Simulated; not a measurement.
**Relaxation of In8AgP8**

Level of theory: DFT PBE, scalar-relativistic, plane waves, PAW. (420 eV cutoff, 3×3×3 k-mesh, Gaussian smearing of 0.02 eV, no spin polarisation)

What was changed: Ag interstitial, charge +1, atoms relaxed.

In a supercell of 17 atoms the defect feels its periodic images, and the cell reads as a metal on the mesh, so a level in the gap can't be told from a carrier in the bands.

Spin polarisation was left out.

Command:

```bash
dft run input.yaml --threads 4 --pin off --max-ram 10240MiB --backend cpu --events-out ev --progress --plain --runs-dir out
```

Input:

```yaml
crystal:
  lattice:
    - [0.0, 5.9597880294, -5.9597880294]
    - [-5.9597880294, 0.0, -5.9597880294]
    - [-5.9597880294, 5.9597880294, 0.0]
  atoms:
    - { symbol: In, position: [0.5, 0.0, 0.5] }
    - { symbol: In, position: [0.0, 1.0, 0.5] }
    - { symbol: In, position: [0.5, 0.5, 0.5] }
    - { symbol: In, position: [0.0, 0.5, 0.5] }
    - { symbol: In, position: [0.5, 0.0, 0.0] }
    - { symbol: In, position: [0.0, 1.0, 0.0] }
    - { symbol: In, position: [0.5, 0.5, 0.0] }
    - { symbol: In, position: [0.0, 0.5, 0.0] }
    - { symbol: P, position: [0.625, 0.125, 0.125] }
    - { symbol: P, position: [0.125, 0.125, 0.125] }
    - { symbol: P, position: [0.625, 0.625, 0.125] }
    - { symbol: P, position: [0.125, 0.625, 0.125] }
    - { symbol: P, position: [0.625, 0.125, 0.625] }
    - { symbol: P, position: [0.125, 0.125, 0.625] }
    - { symbol: P, position: [0.625, 0.625, 0.625] }
    - { symbol: P, position: [0.125, 0.625, 0.625] }
    - { symbol: Ag, position: [0.2538630036, 0.246581078, 0.2500582972] }
total_charge: 1
basis:
  ecutwfc: 420
  xc_grid: 2
kpoints:
  mp_grid: { grid: [3, 3, 3], shift: [0.0, 0.0, 0.0] }
hamiltonian:
  xc: pbe
scf:
  occupations: { method: gaussian, width: 0.02 }
output:
  forces: true
  stress: false
  eigenvalues: true
  write_density: true
  write_potential: true
  elf: true
  volumetric_format: npy
relax:
  adjacent_minimum: "off"
  f_tol: 0.02
  max_steps: 60
```

F is the free energy.

Steps:

```
step F − F(1) (eV) largest force component (eV/Å)
   1         0.0000                           0.963
   2        -0.1141                           0.654
   3        -0.2319                           0.024
   4        -0.2319                           0.024
   5        -0.2322                           0.005
```

Relaxed structure:

```xyz
17
Lattice="0.0000 5.9598 -5.9598 -5.9598 0.0000 -5.9598 -5.9598 5.9598 0.0000" Properties=species:S:1:pos:R:3 pbc="T T T"
In   -2.9788    6.0368   -2.9811
In   -8.9399    2.9801   -5.8838
In   -5.9609    5.9585   -5.9597
In   -6.0355    2.9810   -2.9788
In    0.0769    2.9811   -2.9812
In   -5.9554    0.0051   -5.9600
In   -2.9777    2.9821   -6.0363
In   -2.9789   -0.0757   -2.9790
P    -1.4735    4.4864   -4.4859
P    -1.4768    1.4776   -1.4774
P    -4.4828    4.4828   -7.4368
P    -4.4795    1.4803   -4.4799
P    -4.4834    7.4362   -4.4836
P    -4.4826    4.4836   -1.4769
P    -7.4366    7.4367   -7.4367
P    -7.4375    4.4821   -4.4822
Ag   -2.9744    2.9863   -2.9806
```

The run converged. Time: 2.8 min on 4 threads of Intel(R) Xeon(R) Processor @ 2.50GHz (Skylake/Cascade Lake) (shared host), peak memory 1.5 GiB.